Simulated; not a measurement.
A first try at a displacement scan with seeded SCF runs of LiBH4, space group F-43m, using the program through its Python package.

`walk_libh4.py`
```python
"""Move one atom of LiBH4 step by step, each SCF seeded by the last."""

import dft as az
import numpy as np


def main() -> None:
    lattice = az.Lattice.of(
        (0.0, 2.855319, 2.855319),
        (2.855319, 0.0, 2.855319),
        (2.855319, 2.855319, 0.0),
    )
    sites = [
        ("Li", (0.0, 0.0, 0.0)),
        ("B", (0.5, 0.5, 0.5)),
        ("H", (0.37678667, 0.37678667, 0.37678667)),
        ("H", (0.86964, 0.37678667, 0.37678667)),
        ("H", (0.37678667, 0.37678667, 0.86964)),
        ("H", (0.37678667, 0.86964, 0.37678667)),
    ]
    system = az.Crystal(lattice=lattice)
    for symbol, position in sites:
        system = system.atom(symbol, position)

    start = np.array(system.resolved().sites[5].position)
    previous, rows = None, []
    for step in range(6):
        target = start + step * 0.015 * np.eye(3)[1]
        model = system.move(5, to=target).calculation()
        model = model.scf(tolerance=1e-07)
        model = model.basis(35 * az.Ry)
        model = model.occupations("gaussian")
        model = model.kpoints(4, 4, 4, spacing=0.3)
        model = model.functional("pbe")
        model = model.forces()
        session = model.session()
        if previous is not None:
            session.seed_next_step(previous)
        previous = session.plan(retain="wavefunctions").execute()
        data = previous.report
        rows.append((step, data["lagrangian_ev"], float(np.linalg.norm(data["forces_ev_ang"][5])), data["n_iterations"], data["n_symmetry_ops"]))
    rows = [(row[0], 1000 * (row[1] - rows[0][1]), *row[2:]) for row in rows]
    lines = [",".join(["step", "dE meV", "force on it eV/A", "iterations", "operations"])] + [",".join(f"{v:.4f}" if isinstance(v, float) else str(v) for v in row) for row in rows]
    print("\n".join(lines))
    with open("walk.csv", "w") as handle:
        handle.write("\n".join(lines) + "\n")


if __name__ == "__main__":
    main()
```

Output of `python walk_libh4.py`:
```text
Traceback (most recent call last):
  File "walk_libh4.py", line 50, in <module>
    main()
    ~~~~^^
  File "walk_libh4.py", line 33, in main
    model = model.kpoints(4, 4, 4, spacing=0.3)
  ...
dft.errors.InputError: .kpoints(mesh=…, spacing=…): a call gives one of these, and each replaces what the others stated  [kpoints.mp_grid]
```
(Library frames cut from the traceback.)

Find the fault and give the corrected script.

The fault: mesh divisions and a spacing exclude each other. Mended:

```diff
--- before
+++ after
@@ -32,3 +32,3 @@
         model = model.occupations("gaussian")
-        model = model.kpoints(4, 4, 4, spacing=0.3)
+        model = model.kpoints(mesh=(5, 5, 5))
         model = model.functional("pbe")
```

The mended script runs so:

Output of `python walk_libh4.py`:
```text
step,dE meV,force on it eV/A,iterations,operations
0,0.0000,0.0338,6,24
1,26.5159,0.9366,6,2
2,96.5591,1.6492,6,2
3,201.7145,2.2032,6,2
4,334.6687,2.6261,6,2
5,489.1680,2.9418,6,2
```

What to keep in mind:
- This cell is a computed structure, which may not be the phase found in nature.
- The first step keeps the crystal's symmetry; the moved atom lowers it.
- Timing: 14 s on 1 thread of Arm Neoverse V2 (shared host), peak memory 0.34 GiB.

(Lines on the test bed's own set-up are left out of the output.)
